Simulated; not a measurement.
# WSeS: the cost of one run

Method: reference: DFT, r2SCAN, plane waves, PAW.

## 1. The starting structure

The structure is trigonal, space group P-3m1 (No. 164). Conventional cell: a = 3.233 Å, b = 3.233 Å, c = 12.828 Å, α = 90.00°, β = 90.00°, γ = 120.00°. W (site symmetry 3m) is surrounded by 3 S at 2.41 Å and 3 Se at 2.52 Å. Se (site symmetry 3m) has 3 W at 2.52 Å in its first shell of neighbours. Around S (site symmetry 3m) lie 3 W at 2.41 Å.

As a file:

```
CELL_PARAMETERS angstrom
3.23343 0.00000 0.00000
-1.61672 2.80023 0.00000
0.00000 0.00000 12.82758
ATOMIC_POSITIONS crystal
W 0.33333 0.66667 0.25978
W 0.66667 0.33333 0.74022
Se 0.33333 0.66667 0.87264
Se 0.66667 0.33333 0.12736
S 0.66667 0.33333 0.37905
S 0.33333 0.66667 0.62095
```

## 2. Baseline

Contents of input.yaml:

```yaml
crystal:
  lattice:
    - [3.233431266, 0.0, 0.0]
    - [-1.616715633, 2.8002336177, 0.0]
    - [0.0, 0.0, 12.8275820209]
  atoms:
    - { symbol: W, position: [0.3333333333, 0.6666666667, 0.2597789725] }
    - { symbol: W, position: [0.6666666667, 0.3333333333, 0.7402210275] }
    - { symbol: Se, position: [0.3333333333, 0.6666666667, 0.872637084] }
    - { symbol: Se, position: [0.6666666667, 0.3333333333, 0.127362916] }
    - { symbol: S, position: [0.6666666667, 0.3333333333, 0.3790457416] }
    - { symbol: S, position: [0.3333333333, 0.6666666667, 0.6209542584] }
kpoints:
  mp_grid: { grid: [6, 6, 2] }
hamiltonian:
  xc: r2scan
scf:
  occupations: { method: fixed }
  n_extra_bands: 5
output:
  forces: true
  stress: true
  eigenvalues: true
  write_density: true
  write_potential: true
  elf: true
  volumetric_format: npy
```

Command:

```bash
dft run input.yaml --threads 4 --pin off --max-ram 4608MiB --backend cpu --events-out ev --progress --plain --runs-dir out
```

Q: Estimate wall time and peak memory on 4 threads of Arm Neoverse N1, shared host.

About 7 s, with a peak of 0.7 GiB.
